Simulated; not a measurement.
All numbers below come from DFT PBE, scalar-relativistic, plane waves, PAW. All cells share a 420 eV cutoff and Γ-centred k meshes spaced about 0.3 Å⁻¹ or finer (0.25 for metals, 2π included). No spin polarisation.

Temperature and zero-point effects are left out.

Two forms of KClO3 were relaxed alike.

A.

```yaml
crystal:
  lattice:
    - [10.11954, 0.00000, 0.00000]
    - [0.00000, 3.81623, 0.00000]
    - [0.00000, 0.00000, 4.47086]
  atoms:
    - { symbol: K, position: [0.00000, 0.00000, 0.00000] }
    - { symbol: K, position: [0.50000, 0.00000, 0.00000] }
    - { symbol: Cl, position: [0.75000, 0.50000, 0.51484] }
    - { symbol: Cl, position: [0.25000, 0.50000, 0.48517] }
    - { symbol: O, position: [0.12867, 0.50000, 0.67518] }
    - { symbol: O, position: [0.37133, 0.50000, 0.67518] }
    - { symbol: O, position: [0.87133, 0.50000, 0.32482] }
    - { symbol: O, position: [0.25000, 0.00000, 0.35584] }
    - { symbol: O, position: [0.62867, 0.50000, 0.32482] }
    - { symbol: O, position: [0.75000, 0.00000, 0.64416] }
```

B.

```yaml
crystal:
  lattice:
    - [2.84839, 1.64452, 6.97764]
    - [-2.84839, 1.64452, 6.97764]
    - [0.00000, -3.28904, 6.97764]
  atoms:
    - { symbol: K, position: [0.87108, 0.87108, 0.87108] }
    - { symbol: K, position: [0.12892, 0.12892, 0.12892] }
    - { symbol: Cl, position: [0.60076, 0.60076, 0.60076] }
    - { symbol: Cl, position: [0.39924, 0.39924, 0.39924] }
    - { symbol: O, position: [0.14016, 0.57073, 0.56613] }
    - { symbol: O, position: [0.57073, 0.56613, 0.14016] }
    - { symbol: O, position: [0.56613, 0.14016, 0.57073] }
    - { symbol: O, position: [0.85984, 0.42927, 0.43387] }
    - { symbol: O, position: [0.42927, 0.43387, 0.85984] }
    - { symbol: O, position: [0.43387, 0.85984, 0.42927] }
```

Task: Which form is favoured at zero pressure, and by what margin per atom?

Result: B is lower, by 267 meV/atom. A has space group Pmma (No. 51), 17.3 Å³/atom and a gap of 0.41 eV on its mesh; B has space group R-3 (No. 148), 19.6 Å³/atom and a gap of 5.17 eV. Counting O atoms around Cl and K (those within 1.25 times the shortest such distance or 1.15 times the sum of covalent radii; a plus sign parts nearer from farther groups), A has K 4+2, Cl 2 and B has K 9, Cl 3. In A, around K lie 4 O at 2.73 Å and 2 O at 2.99 Å; around Cl lie 2 O at 1.49 Å and 2 O at 1.99 Å; O on a site of symmetry m has 1 Cl at 1.49 Å, 1 O at 2.46 Å, 2 O at 2.68 Å and 2 K at 2.73 Å; 1 more site not described. In B, around K lie 9 O at 2.95–3.01 Å, 3 Cl at 3.54 Å and 3 K at 3.65 Å; Cl has 3 O at 1.51 Å and 3 K at 3.54 Å; O has 1 Cl at 1.51 Å, 2 O at 2.44 Å and 3 K at 2.95–3.01 Å. Both come from trial cells of a structure search. A cell as deposited in COD, relaxed alike to P2_1/m, lies 64 meV/atom below the lower of the two.

Weakly bound directions are ill-defined at this level, which has no dispersion term (R-3), and this can change margins and order among such cells. Kohn–Sham gaps at this level usually fall short of measured ones. Cells relaxed within their symmetry can be saddle points.

Timing: 3 of the runs behind this (PBE cell relaxation; inputs of 10 atoms) took 3.1 to 17 min of wall time each, on one thread of Arm Neoverse V1. Launch command: `dft run input.yaml --threads 1 --pin off --max-ram 2560MiB --backend cpu --events-out ev --progress --plain --runs-dir out`. The hosts were shared with other jobs. The program was a development build.
